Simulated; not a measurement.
# SnS2 (distorted cell): a single point

Program: the Python package of the program (0.2.0).

Typed at the interpreter:
```pycon
>>> from pathlib import Path
>>> import itertools
>>> import warnings
>>> import dft as az
>>> import matplotlib.pyplot as plt
>>> import numpy as np
>>> warnings.simplefilter("ignore", az.DeckWarning)
>>> sns2 = (
...     az.Lattice.from_parameters(6.603323, 6.486097, 6.546851, alpha=124.83463, beta=128.19274, gamma=78.59361)
...     .atom("Sn", (0.74826, 0.25459, 0.50637))
...     .atom("Sn", (0.9979, 0.99397, 0.99318))
...     .atom("S", (0.87674, 0.87818, 0.50753))
...     .atom("S", (0.12365, 0.62643, 0.99611))
...     .atom("S", (0.37386, 0.37043, 0.49657))
...     .atom("S", (0.63191, 0.12659, 0.00634))
... )
>>> # settings of the run
>>> calculation = (
...     sns2.calculation()
...     .functional("LDA")
...     .kpoints(length=10)
...     .occupations("fixed")
...     .density()
...     .potential()
...     .electron_localization_function()
...     .output_files(volumetric_format="npy")
...     .density_of_states(method="smearing", broadening_width=0.15, nscf_kmesh_spacing=0.36)
...     .band_table()
... )
>>> out = calculation.run(threads=1)

>>> report = out.report
>>> report["kpoints_frac"][:4]
[[0.0, 0.0, 0.0], [0.0, 0.0, -0.5], [0.0, -0.5, 0.0], [0.0, -0.5, -0.5]]
>>> for key in ("converged", "n_iterations", "n_electrons", "n_kpoints", "n_pw", "n_symmetry_ops", "free_energy_ev", "fermi_energy_ev"):
...     print(f"{key:18s} {report[key]}")
...
converged          True
n_iterations       7
n_electrons        52.0
n_kpoints          8
n_pw               3407
n_symmetry_ops     1
free_energy_ev     -15238.503176634065
fermi_energy_ev    3.3791646295426525
>>> # valence electrons inside a sphere about each atom
>>> rho = out.density()
>>> total = sum(channel.density_e_per_ang3 for channel in rho.channels[:2])
>>> grid_cell = np.asarray(rho.fft_grid_basis) @ out.lattice.cell_ang
>>> mesh = np.stack(np.meshgrid(*[np.arange(n) / n for n in rho.dims], indexing="ij"), axis=-1)
>>> for site in out.lattice.sites:
...     offset = mesh - site.position_ang @ np.linalg.inv(grid_cell)
...     offset -= offset.round()
...     distance = np.min([np.linalg.norm((offset + shift) @ grid_cell, axis=-1) for shift in itertools.product((-1, 0, 1), repeat=3)], axis=0)
...     inside = [total[distance < radius].sum() * rho.cell_volume_ang3 / total.size for radius in (0.8, 1.0, 1.2)]
...     print(site.symbol, "electrons within 0.8, 1.0, 1.2 A:", np.round(inside, 2))
...
Sn electrons within 0.8, 1.0, 1.2 A: [ 8.58 10.16 11.3 ]
Sn electrons within 0.8, 1.0, 1.2 A: [ 8.58 10.14 11.33]
S electrons within 0.8, 1.0, 1.2 A: [2.13 3.48 4.66]
S electrons within 0.8, 1.0, 1.2 A: [2.12 3.51 4.68]
S electrons within 0.8, 1.0, 1.2 A: [2.11 3.46 4.64]
S electrons within 0.8, 1.0, 1.2 A: [2.12 3.48 4.65]
>>> folder = Path(out.write_results("fields"))
>>> print("densities in e/A^3, potentials in eV, ELF without unit")
densities in e/A^3, potentials in eV, ELF without unit
>>> for name in sorted(p.name for p in folder.glob("*.npy")):
...     field = np.load(folder / name)
...     print(f"{name:16s} {str(field.shape):16s} min {field.min():10.4f}  mean {field.mean():10.4f}  max {field.max():10.4f}")
...
elf.npy          (45, 45, 45)     min     0.0006  mean     0.3210  max     0.9348
rho.npy          (45, 45, 45)     min     0.0054  mean     0.2962  max    16.6307
v_es.npy         (45, 45, 45)     min   -37.5904  mean     4.0757  max    65.9705
v_tot.npy        (45, 45, 45)     min   -57.7916  mean    -4.7926  max    19.0236
>>> dos = out.density_of_states()
>>> energy = np.asarray(dos.energies_ev) - dos.fermi_ev
>>> top = min(levels[-1] for levels in report["eigenvalues_ev"]) - dos.fermi_ev  # the computed bands end here
>>> fig, ax = plt.subplots(figsize=(5, 3.2))
>>> for spin, channel in enumerate(dos.channels):
...     ax.plot(energy, (-1) ** spin * np.asarray(channel.g_bin_mean_per_ev), lw=1)
...
[<matplotlib.lines.Line2D object at 0x...>]
>>> ax.axvline(0, color="k", ls=":")
<matplotlib.lines.Line2D object at 0x...>
>>> ax.set(xlim=(-10, min(8, top)), xlabel="E - E_F (eV)", ylabel="states/eV", title="SnS2")
[(-10.0, 4.517749384242006), Text(0.5, 0, 'E - E_F (eV)'), Text(0, 0.5, 'states/eV'), Text(0.5, 1.0, 'SnS2')]
>>> fig.tight_layout()
>>> fig.savefig("dos.png", dpi=100)
>>> print("states below E_F:", round(float(np.interp(0.0, energy, dos.spin_summed_integrated)), 3))
states below E_F: 51.833
```

Reading the output:
- Total energies depend on the potentials; only differences at equal settings carry meaning. A total without «per atom» is that of the cell as typed.
- Semilocal gaps usually lie well under measured ones.
- The count of states below the Fermi level is interpolated on the energy grid.
- The Fermi level of a run with fixed occupations marks the highest occupied state on its mesh, not mid-gap.
- The k-point mesh is coarse, and energy and stress weren't tested for convergence.
- The zero of the levels is a convention of the potentials, so an absolute Fermi energy is no work function.
- The crystal has a gap of about 1.59 eV on the mesh; any density of states at or just above the Fermi level is the tail of the broadening.
- The fields are valence quantities on the plane-wave grid; their values near the nuclei depend on the potentials.
- The cell is a database structure, distorted on purpose.
- The computed bands are complete only to about 4.5 eV above the Fermi level; beyond that the density of states is undercounted.
- Finished in 11 s on 1 thread of Arm Neoverse V2, with other jobs on the host, peak memory 0.51 GiB.

(Lines on the test bed's own set-up are left out of the output.)
